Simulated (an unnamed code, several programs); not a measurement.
NaAsF₆ (R-3) from a database of computed structures, relaxed with PBE in the unnamed code (plane waves, PAW): space group R-3 (No. 148), trigonal; a = 5.538 Å, c = 14.293 Å in the conventional setting, 15.82 Å³ an atom. Na has 6 F at 2.36 Å; As has 6 F at 1.77 Å; F has 1 As at 1.77 Å and 1 Na at 2.36 Å. The cell was then scaled with its shape and fractional coordinates held, which makes it stiffer than a relaxed compression. No spin polarisation and no zero-point or thermal motion.

```tsv
V (Å³/atom)	E (meV/atom)
14.870	15.44
15.819	0.00
16.293	3.24
16.768	12.19
```

Problem. Pass a cubic E = c₀ + c₁u + c₂u² + c₃u³, with u = V − 15.938 Å³, through these points.

Solution. c₀ = 0.21, c₁ = +3.559, c₂ = 14.665, c₃ = -1.8889 (meV and Å³).

Problem. Where is the minimum, and what bulk modulus follows?

Solution. dE/du = 0 at u = -0.119, so V₀ = 15.82 Å³. B = V₀ d²E/dV² = 15.82 × (2c₂ + 6c₃u) = 15.82 × 30.675 = 485 meV/Å³, and 1 meV/Å³ is 0.16022 GPa: 78 GPa. A third-order Birch-Murnaghan fit to all five points gives 15.82 Å³ and 77 GPa.

Problem. Predict the energy and the pressure at the withheld volume, 15.344 Å³.

Solution. With u = -0.594: E ≈ 3.67 meV and P = −dE/dV ≈ +2.54 GPa. The run gives 3.65 meV and, from its stress, +2.52 GPa.

Cost: 5 of the runs behind this (PBE single point; inputs of 8 atoms) needed 4.2 to 4.5 s of wall time each (median 4.4 s), on 2 threads of Arm Neoverse V2. Launch command: `dft run input.yaml --threads 2 --pin off --max-ram 3686MiB --backend cpu --events-out ev --progress --plain --runs-dir out`. The hosts were shared, and the unnamed code was a development build.
